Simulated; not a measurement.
## Does a hole trap itself on O in LiLa2HO3?

All numbers are calculated (PBE+U (O 7 eV), collinear spin, no spin-orbit coupling; PAW set soft_2, 420 eV, k-mesh 2×2×2), not measured.

The relaxed host crystal (Kohn–Sham gap 2.70 eV):

```cif
data_structure
_symmetry_space_group_name_H-M 'P 1'
_symmetry_Int_Tables_number 1
_cell_length_a 7.0468
_cell_length_b 7.0468
_cell_length_c 7.0468
_cell_angle_alpha 150.278
_cell_angle_beta 148.956
_cell_angle_gamma 43.514
_cell_volume 89.22
loop_
_atom_site_label
_atom_site_type_symbol
_atom_site_fract_x
_atom_site_fract_y
_atom_site_fract_z
_atom_site_occupancy
H1 H 0.00000 0.50000 0.50000 1
La1 La 0.36403 0.36403 0.00000 1
La2 La 0.63597 0.63597 0.00000 1
Li1 Li 0.00000 0.00000 0.00000 1
O1 O 0.50000 0.00000 0.50000 1
O2 O 0.82398 0.82398 0.00000 1
O3 O 0.17602 0.17602 0.00000 1
```

One electron is taken from a supercell of 28 atoms over a uniform background. One run starts the hole on one O atom with its shell distorted, the others start it spread over all O atoms.

Question: Does it trap?

Answer: 

| start | energy over the spread, relaxed state (eV) | moment on the O atom (μB) | largest moment elsewhere (μB) | mean distance to its nearest Li (Å; 1.886 in the host) |
| --- | --- | --- | --- | --- |
| on one atom, shell distorted | -0.23 | 0.73 | 0.02 | 2.000 |
| spread, atoms relaxed | 0.00 | 0.00 | 0.00 | 1.886 |
| spread, atoms held | 0.08 | 0.03 | 0.05 | 1.886 |

The hole stays on the atom (moment 0.73 μB), and this state lies 0.23 eV below the spread one. So it traps itself at this level of theory. The shell widens by 0.11 Å, as it does where an atom and its neighbours attract each other less.

Relaxed cell with the trapped carrier:

```
trapped
1.0
    -1.8073    1.8858   -6.5448
     7.2293    0.0000    0.0000
     0.0000   -7.5431    0.0000
H La Li O
4 8 4 12
Direct
  0.9991 0.2448 0.4925
  0.0023 0.7557 0.4923
  0.9974 0.2442 0.0079
  0.0005 0.7551 0.0076
  0.2773 0.3263 0.3205
  0.2815 0.8139 0.3205
  0.2706 0.3186 0.8175
  0.2750 0.8177 0.8188
  0.7182 0.1859 0.1797
  0.7224 0.6734 0.1795
  0.7247 0.1822 0.6814
  0.7291 0.6812 0.6825
  0.0020 0.0003 0.5157
  0.9987 0.5005 0.4990
  0.9965 0.9991 0.9841
  0.0007 0.4992 0.0011
  0.9996 0.0000 0.2500
  0.0000 0.5000 0.2501
  0.9998 0.0000 0.7500
  0.9997 0.4999 0.7500
  0.3509 0.5854 0.0890
  0.3458 0.0882 0.0915
  0.3544 0.5900 0.5875
  0.3485 0.0858 0.5831
  0.6541 0.9117 0.4088
  0.6489 0.4146 0.4113
  0.6512 0.9140 0.9169
  0.6455 0.4096 0.9130
```

Caveats: the spread carrier fills a band of a small cell, which overstates trapping; the result hangs on the U chosen (O p shell); only this site and start were tried; the spread state lost its moment, which can raise its energy.

Run times: 7 of the runs behind this took 4.3 s to 5 min of wall time each (median 24 s), on 8 threads of AMD EPYC 7B13 (Zen 3). Of these: PBE+U single point (2 runs, 28 atoms), 4.3 to 13 s each; PBE+U cell relaxation (7 atoms), 24 s; PBE+U relaxation (2 runs, 28 atoms), 37 to 82 s each; PBE phonon run, 5 min. Launch command: `dft run input.yaml --threads 8 --pin off --max-ram 14336MiB --backend cpu --events-out ev --progress --plain --runs-dir out`. This isn't a like-for-like benchmark. The machines were shared, so the times are rough. The program was a development build.
